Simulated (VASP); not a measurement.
# CsMg3 in VASP: the effect of strain

Crystal: CsMg3.

```xyz
4
Lattice="3.6025 0.0000 0.0000 0.0000 4.7047 0.0000 0.0000 0.0000 8.4345" Properties=species:S:1:pos:R:3 pbc="T T T"
Cs    1.8012    0.0000    1.1605
Mg    1.8012    2.3524    6.3178
Mg    0.0000    2.3524    3.7886
Mg    0.0000    0.0000    5.6021
```

The cell comes from a database or a generator and needn't be the stable form of this composition.

The cell isn't the ideal one: strain = -0.04.

Alike in all runs:

| Property | Result |
| --- | --- |
| Program | VASP 6.6.1 |
| Task | single point |
| Functional | PBE |
| Potentials or basis | VASP PAW PBE potentials, release 64 (Cs_sv, Mg) |
| Cutoff | 520 eV |
| k mesh | 5 × 5 × 3 |
| Occupations | fermi-dirac, width 0.05 eV |
| Spin | no spin polarisation |
| Strain kind | biaxial_xy |
| Further INCAR settings | ALGO = Normal; EDIFF = 1e-07 |

```tsv
strain	pressure (GPa)	largest force (eV/Å)
-0.04	1.3	0.19
-0.02	0.5	0.11
-0.01	0.2	0.10
0	-0.1	0.08
0.01	-0.3	0.08
0.02	-0.6	0.12
0.04	?	?
```

**Question.** What does the run with strain 0.04 give?

**Answer.** Pressure -1.0 GPa; largest force 0.16 eV/Å.

Worked out: A parabola through the other rows of the pressure, of slope -13.1 GPa per unit of strain there, extrapolates to -0.9 GPa, against the run's -1.0. A parabola through the other rows of the largest force, of slope 5.59 eV/Å per unit of strain there, extrapolates to 0.20 eV/Å, against the run's 0.16.

Time and hardware: 7 timed runs behind this (PBE single point; inputs of 4 atoms) took 28 to 36 s of wall time each (median 31 s), on one MPI rank of Intel Xeon Platinum 8259CL (Skylake/Cascade Lake). Launch command: `mpirun -np 1 vasp_std > vasp.out`. The hosts were shared with other jobs.
